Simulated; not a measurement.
Geometry optimisation: input, command and trajectory.

```yaml
crystal:
  lattice:
    - [5.8, 0.0, 0.0]
    - [0.0, 5.813, 0.0]
    - [-5.7951298684, 0.0, 8.206998555]
  atoms:
    - { symbol: Sr, position: [0.2512, 0.0358, 0.7502] }
    - { symbol: Sr, position: [0.7488, 0.5358, 0.7498] }
    - { symbol: Sr, position: [0.7488, 0.9642, 0.2498] }
    - { symbol: Sr, position: [0.2512, 0.4642, 0.2502] }
    - { symbol: Ca, position: [0.5, 0.5, 0.0] }
    - { symbol: Ca, position: [0.5, 0.0, 0.5] }
    - { symbol: W, position: [0.0, 0.5, 0.5] }
    - { symbol: W, position: [0.0, 0.0, 0.0] }
    - { symbol: O, position: [0.855, 0.518, 0.276] }
    - { symbol: O, position: [0.145, 0.018, 0.224] }
    - { symbol: O, position: [0.145, 0.482, 0.724] }
    - { symbol: O, position: [0.855, 0.982, 0.776] }
    - { symbol: O, position: [0.319, 0.331, 0.542] }
    - { symbol: O, position: [0.681, 0.831, 0.958] }
    - { symbol: O, position: [0.681, 0.669, 0.458] }
    - { symbol: O, position: [0.319, 0.169, 0.042] }
    - { symbol: O, position: [0.201, 0.783, 0.54] }
    - { symbol: O, position: [0.799, 0.283, 0.96] }
    - { symbol: O, position: [0.799, 0.217, 0.46] }
    - { symbol: O, position: [0.201, 0.717, 0.04] }
basis:
  ecutwfc: 420
kpoints:
  mp_grid: { grid: [6, 4, 4] }
hamiltonian:
  xc: pbe
  hubbard: { sites: [{ species: W, l: d, u_eff: 6.2 }] }
scf:
  occupations: { method: gaussian, width: 0.02 }
output:
  forces: true
  stress: true
  eigenvalues: true
relax:
  adjacent_minimum: "off"
  f_tol: 0.01
  max_steps: 40
```

```bash
dft run input.yaml --threads 4 --pin off --max-ram 10240MiB --backend cpu --events-out ev --progress --plain --runs-dir out
```

Level of theory: DFT PBE+U, scalar-relativistic, plane waves, PAW.

Of 6 frames 6 are shown, positions in Å and forces in eV/Å; the SCF threshold varies from step to step.

```xyz
20
Lattice="5.8000 0.0000 0.0000 0.0000 5.8130 0.0000 -5.7951 0.0000 8.2070" Properties=species:S:1:pos:R:3:forces:R:3 pbc="T T T" step=1 free_energy_over_end_meV_per_atom=17.51
Sr   -2.8905    0.2081    6.1569    0.0077    0.2261   -0.0557
Sr   -0.0021    3.1146    6.1536   -0.0077    0.2261    0.0557
Sr    2.8954    5.6049    2.0501   -0.0077   -0.2261    0.0557
Sr    0.0070    2.6984    2.0534    0.0077   -0.2261   -0.0557
Ca    2.9000    2.9065    0.0000    0.0000    0.0000    0.0000
Ca    0.0024    0.0000    4.1035    0.0000    0.0000    0.0000
W    -2.8976    2.9065    4.1035    0.0000    0.0000    0.0000
W     0.0000    0.0000    0.0000    0.0000    0.0000    0.0000
O     3.3595    3.0111    2.2651    0.2244    0.2415   -1.3825
O    -0.4571    0.1046    1.8384   -0.2244    0.2415    1.3825
O    -3.3547    2.8019    5.9419   -0.2244   -0.2415    1.3825
O     0.4620    5.7084    6.3686    0.2244   -0.2415   -1.3825
O    -1.2908    1.9241    4.4482    0.7197   -0.7378   -0.0112
O    -1.6019    4.8306    7.8623   -0.7197   -0.7378    0.0112
O     1.2956    3.8889    3.7588   -0.7197    0.7378    0.0112
O     1.6068    0.9824    0.3447    0.7197    0.7378   -0.0112
O    -1.9636    4.5516    4.4318    0.7987    0.5818   -0.0165
O    -0.9291    1.6451    7.8787   -0.7987    0.5818    0.0165
O     1.9684    1.2614    3.7752   -0.7987   -0.5818    0.0165
O     0.9340    4.1679    0.3283    0.7987   -0.5818   -0.0165
20
Lattice="5.8000 0.0000 0.0000 0.0000 5.8130 0.0000 -5.7951 0.0000 8.2070" Properties=species:S:1:pos:R:3:forces:R:3 pbc="T T T" step=2 free_energy_over_end_meV_per_atom=2.51
Sr   -2.8566    0.2297    6.1366   -0.1065    0.0522    0.1236
Sr   -0.0361    3.1362    6.1739    0.1065    0.0522   -0.1236
Sr    2.8615    5.5833    2.0704    0.1065   -0.0522   -0.1236
Sr    0.0410    2.6768    2.0331   -0.1065   -0.0522    0.1236
Ca    2.9000    2.9065    0.0000    0.0000    0.0000    0.0000
Ca    0.0024    0.0000    4.1035    0.0000    0.0000    0.0000
W    -2.8976    2.9065    4.1035    0.0000    0.0000    0.0000
W     0.0000    0.0000    0.0000    0.0000    0.0000    0.0000
O     3.3671    3.0432    2.2279   -0.0880   -0.0118    0.0930
O    -0.4646    0.1367    1.8756    0.0880   -0.0118   -0.0930
O    -3.3622    2.7698    5.9791    0.0880    0.0118   -0.0930
O     0.4695    5.6763    6.3314   -0.0880    0.0118    0.0930
O    -1.2886    1.8673    4.4272   -0.2829   -0.0191    0.0189
O    -1.6041    4.7738    7.8833    0.2829   -0.0191   -0.0189
O     1.2935    3.9457    3.7798    0.2829    0.0191   -0.0189
O     1.6089    1.0392    0.3237   -0.2829    0.0191    0.0189
O    -1.8760    4.5306    4.4298   -0.1476   -0.1656    0.0982
O    -1.0167    1.6241    7.8807    0.1476   -0.1656   -0.0982
O     1.8809    1.2824    3.7772    0.1476    0.1656   -0.0982
O     1.0215    4.1889    0.3263   -0.1476    0.1656    0.0982
20
Lattice="5.8000 0.0000 0.0000 0.0000 5.8130 0.0000 -5.7951 0.0000 8.2070" Properties=species:S:1:pos:R:3:forces:R:3 pbc="T T T" step=3 free_energy_over_end_meV_per_atom=1.78
Sr   -2.8836    0.2344    6.1786    0.1306   -0.0095   -0.1203
Sr   -0.0091    3.1409    6.1319   -0.1306   -0.0095    0.1203
Sr    2.8884    5.5786    2.0284   -0.1306    0.0095    0.1203
Sr    0.0140    2.6721    2.0751    0.1306    0.0095   -0.1203
Ca    2.9000    2.9065    0.0000    0.0000    0.0000    0.0000
Ca    0.0024    0.0000    4.1035    0.0000    0.0000    0.0000
W    -2.8976    2.9065    4.1035    0.0000    0.0000    0.0000
W     0.0000    0.0000    0.0000    0.0000    0.0000    0.0000
O     3.3559    3.0486    2.2253    0.1264    0.0056    0.1304
O    -0.4535    0.1421    1.8782   -0.1264    0.0056   -0.1304
O    -3.3510    2.7644    5.9817   -0.1264   -0.0056   -0.1304
O     0.4583    5.6709    6.3288    0.1264   -0.0056    0.1304
O    -1.3160    1.8348    4.4379   -0.0639    0.1640   -0.0992
O    -1.5767    4.7413    7.8726    0.0639    0.1640    0.0992
O     1.3209    3.9782    3.7691    0.0639   -0.1640    0.0992
O     1.5815    1.0717    0.3344   -0.0639   -0.1640   -0.0992
O    -1.8744    4.5228    4.4610   -0.0111   -0.2451   -0.0366
O    -1.0183    1.6163    7.8495    0.0111   -0.2451    0.0366
O     1.8792    1.2902    3.7460    0.0111    0.2451    0.0366
O     1.0232    4.1967    0.3575   -0.0111    0.2451   -0.0366
20
Lattice="5.8000 0.0000 0.0000 0.0000 5.8130 0.0000 -5.7951 0.0000 8.2070" Properties=species:S:1:pos:R:3:forces:R:3 pbc="T T T" step=4 free_energy_over_end_meV_per_atom=0.04
Sr   -2.8527    0.2318    6.1626    0.0151    0.0045    0.0028
Sr   -0.0400    3.1383    6.1479   -0.0151    0.0045   -0.0028
Sr    2.8576    5.5812    2.0444   -0.0151   -0.0045   -0.0028
Sr    0.0449    2.6747    2.0591    0.0151   -0.0045    0.0028
Ca    2.9000    2.9065    0.0000    0.0000    0.0000    0.0000
Ca    0.0024    0.0000    4.1035    0.0000    0.0000    0.0000
W    -2.8976    2.9065    4.1035    0.0000    0.0000    0.0000
W     0.0000    0.0000    0.0000    0.0000    0.0000    0.0000
O     3.3935    3.0562    2.2352   -0.0018    0.0112    0.0152
O    -0.4910    0.1497    1.8683    0.0018    0.0112   -0.0152
O    -3.3886    2.7568    5.9718    0.0018   -0.0112   -0.0152
O     0.4959    5.6633    6.3387   -0.0018   -0.0112    0.0152
O    -1.3392    1.8137    4.4460    0.0071    0.0026    0.0163
O    -1.5535    4.7202    7.8645   -0.0071    0.0026   -0.0163
O     1.3441    3.9993    3.7610   -0.0071   -0.0026   -0.0163
O     1.5583    1.0928    0.3425    0.0071   -0.0026    0.0163
O    -1.8416    4.4867    4.4881    0.0051    0.0065    0.0160
O    -1.0511    1.5802    7.8224   -0.0051    0.0065   -0.0160
O     1.8465    1.3263    3.7189   -0.0051   -0.0065   -0.0160
O     1.0560    4.2328    0.3846    0.0051   -0.0065    0.0160
20
Lattice="5.8000 0.0000 0.0000 0.0000 5.8130 0.0000 -5.7951 0.0000 8.2070" Properties=species:S:1:pos:R:3:forces:R:3 pbc="T T T" step=5 free_energy_over_end_meV_per_atom=0.02
Sr   -2.8468    0.2363    6.1640    0.0040   -0.0042    0.0000
Sr   -0.0459    3.1428    6.1465   -0.0040   -0.0042    0.0000
Sr    2.8516    5.5767    2.0430   -0.0040    0.0042    0.0000
Sr    0.0508    2.6702    2.0605    0.0040    0.0042    0.0000
Ca    2.9000    2.9065    0.0000    0.0000    0.0000    0.0000
Ca    0.0024    0.0000    4.1035    0.0000    0.0000    0.0000
W    -2.8976    2.9065    4.1035    0.0000    0.0000    0.0000
W     0.0000    0.0000    0.0000    0.0000    0.0000    0.0000
O     3.4041    3.0614    2.2377   -0.0190   -0.0026    0.0263
O    -0.5017    0.1549    1.8658    0.0190   -0.0026   -0.0263
O    -3.3992    2.7516    5.9693    0.0190    0.0026   -0.0263
O     0.5065    5.6581    6.3412   -0.0190    0.0026    0.0263
O    -1.3427    1.8096    4.4542   -0.0137    0.0086   -0.0089
O    -1.5499    4.7161    7.8563    0.0137    0.0086    0.0089
O     1.3476    4.0034    3.7528    0.0137   -0.0086    0.0089
O     1.5548    1.0969    0.3507   -0.0137   -0.0086   -0.0089
O    -1.8386    4.4835    4.5001   -0.0060   -0.0168   -0.0090
O    -1.0540    1.5770    7.8104    0.0060   -0.0168    0.0090
O     1.8435    1.3295    3.7069    0.0060    0.0168    0.0090
O     1.0589    4.2360    0.3966   -0.0060    0.0168   -0.0090
20
Lattice="5.8000 0.0000 0.0000 0.0000 5.8130 0.0000 -5.7951 0.0000 8.2070" Properties=species:S:1:pos:R:3:forces:R:3 pbc="T T T" step=6 free_energy_over_end_meV_per_atom=0.00
Sr   -2.8474    0.2341    6.1642   -0.0005    0.0001   -0.0003
Sr   -0.0453    3.1406    6.1463    0.0005    0.0001    0.0003
Sr    2.8522    5.5789    2.0428    0.0005   -0.0001    0.0003
Sr    0.0502    2.6724    2.0607   -0.0005   -0.0001   -0.0003
Ca    2.9000    2.9065    0.0000    0.0000    0.0000    0.0000
Ca    0.0024    0.0000    4.1035    0.0000    0.0000    0.0000
W    -2.8976    2.9065    4.1035    0.0000    0.0000    0.0000
W     0.0000    0.0000    0.0000    0.0000    0.0000    0.0000
O     3.3997    3.0608    2.2378   -0.0001   -0.0006    0.0000
O    -0.4972    0.1543    1.8657    0.0001   -0.0006    0.0000
O    -3.3948    2.7522    5.9692    0.0001    0.0006    0.0000
O     0.5021    5.6587    6.3413   -0.0001    0.0006    0.0000
O    -1.3421    1.8102    4.4509    0.0001   -0.0006   -0.0006
O    -1.5506    4.7167    7.8596   -0.0001   -0.0006    0.0006
O     1.3470    4.0028    3.7561   -0.0001    0.0006    0.0006
O     1.5554    1.0963    0.3474    0.0001    0.0006   -0.0006
O    -1.8384    4.4833    4.4973   -0.0005   -0.0001   -0.0005
O    -1.0543    1.5768    7.8131    0.0005   -0.0001    0.0005
O     1.8432    1.3297    3.7096    0.0005    0.0001    0.0005
O     1.0592    4.2362    0.3938   -0.0005    0.0001   -0.0005
```

The run took 72 s on 4 threads of Intel(R) Xeon(R) 6975P-C (Granite Rapids), with other jobs on the host, peak memory 2 GiB.

Spin–orbit coupling is left out, which can shift energies with elements as heavy as these.